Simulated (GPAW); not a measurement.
Runs of GPAW 26.7.0 on Pb. It takes space group Fd-3m (No. 227, cubic). The conventional cell has a = 6.878 Å, b = 6.878 Å, c = 6.878 Å, α = 90.00°, β = 90.00°, γ = 90.00°. Pb (site symmetry -43m) is surrounded by 4 Pb at 2.98 Å. This isn't the form of Pb at room conditions, which is fcc.

```csv
level,gap on the mesh (eV),pressure (GPa),relaxed volume (Å³/atom)
PBEsol,none,0.0,40.85
PBEsol+D4,none,0.0,(b)
PBEsol+D3(BJ)+ATM,none,0.0,39.33
PBEsol+D3(BJ),none,0.1,(a)
PBEsol+D3,none,0.0,39.83
```

Alike in all rows: task relaxation of cell and atoms; potentials or basis PAW data sets generated in the run's folder for this functional, pw; no spin polarisation; cell relaxed; k mesh 7 × 7 × 7; cutoff (eV) 600; smearing fermi-dirac 0.05 eV.

Question: Fill in the values left out.

Answer: (a) 39.20; (b) 39.94.

Caveats: the real-space grid changes only in steps as the cell moves; pairwise dispersion overbinds metals, which lowers pressure and volume (some runs).

A k mesh can miss the band edges, and the runs leave out spin-orbit coupling on Pb.

A gap of «none» marks a metal or a gap under the smearing width.

Time and hardware: 5 timed runs behind this (inputs of 2 atoms) needed 57 to 63 s of wall time each (median 61 s), on one thread of Arm Neoverse V2. Of these: PBEsol cell relaxation, 57 s; PBEsol+D3(BJ) cell relaxation, 63 s. The times give a sense of scale, and aren't a controlled comparison. The hosts were shared with other jobs.
